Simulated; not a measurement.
# Al3Cu: the cost of one run

Program: an electronic-structure code. Level of theory: DFT PBE, scalar-relativistic, plane waves, PAW. These are calculated values, not measurements.

**1. The system as given**

The structure is cubic, space group Pm-3m (No. 221). The conventional cell has a = 3.929 Å, b = 3.929 Å, c = 3.929 Å, α = 90.00°, β = 90.00°, γ = 90.00°. Al (site symmetry 4/mmm) is surrounded by 8 Al at 2.78 Å and 4 Cu at 2.78 Å. Cu (site symmetry m-3m) is surrounded by 12 Al at 2.78 Å.

Structure file:

```xyz
4
Lattice="3.9286 0.0000 0.0000 0.0000 3.9286 0.0000 0.0000 0.0000 3.9286" Properties=species:S:1:pos:R:3 pbc="T T T"
Al    0.0000    1.9643    1.9643
Al    1.9643    0.0000    1.9643
Al    1.9643    1.9643    0.0000
Cu    0.0000    0.0000    0.0000
```

It goes back to an entry of the Materials Project, which need not be the stable form.

This cell was relaxed beforehand with the same method: volume 15.16 Å³/atom, gap on the mesh none (metal).

**2. Plan of the line**

The energy is mapped over a normal mode and a strain (zone-centre modes of the cell shown) (x along [1 0 0], y along [0 1 0], z along [0 0 1] of the conventional cell).

The axes are (1) amplitude of mode 8 (208 cm⁻¹), largest displacement in the unstrained cell: 7 values from −0.264 Å; (2) strain +e along z and -e/2 along x and y: 7 values from −7.00 %.

Nothing else is relaxed (the pattern is fixed in fractional coordinates). Energies count from the relaxed high-symmetry cell. Points are written as (first, second).

The modes come from a phonon run on the reference cell, made beforehand.

The patterns, per unit of each coordinate (Å):

```tsv
atom	x1	y1	z1
Al1	0.000	1.000	0.000
Al2	0.000	0.000	0.000
Al3	0.000	-1.000	0.000
Cu4	0.000	0.000	0.000
```

**3. Grid point (−0.176 Å, −7.00 %)**

The input, input.yaml:

```yaml
crystal:
  lattice:
    - [4.0661152477, 0.0, 0.0]
    - [0.0, 4.0661152477, 0.0]
    - [0.0, 0.0, 3.6536108023]
  atoms:
    - { symbol: Al, position: [0.0, 0.4552004828, 0.5] }
    - { symbol: Al, position: [0.5, 0.0, 0.5] }
    - { symbol: Al, position: [0.5, 0.5447995172, 0.0] }
    - { symbol: Cu, position: [0.0, 0.0, 0.0] }
basis:
  ecutwfc: 520.0
kpoints:
  mp_grid: { grid: [10, 10, 10] }
hamiltonian:
  xc: pbe
  pseudopotentials: { kind: paw, paw: { folder: soft_1 } }
scf:
  occupations: { method: gaussian, width: 0.15 }
output:
  forces: true
  stress: true
  eigenvalues: true
```

Started as:

```console
> dft run input.yaml --threads 2 --pin off --max-ram 4096MiB --backend cpu --events-out ev --progress --plain --runs-dir out
```

**Question.** How long does this run take on 2 threads of Arm Neoverse N1, shared host, and how much memory does it need?

About 33 s, with a peak of 0.58 GiB.
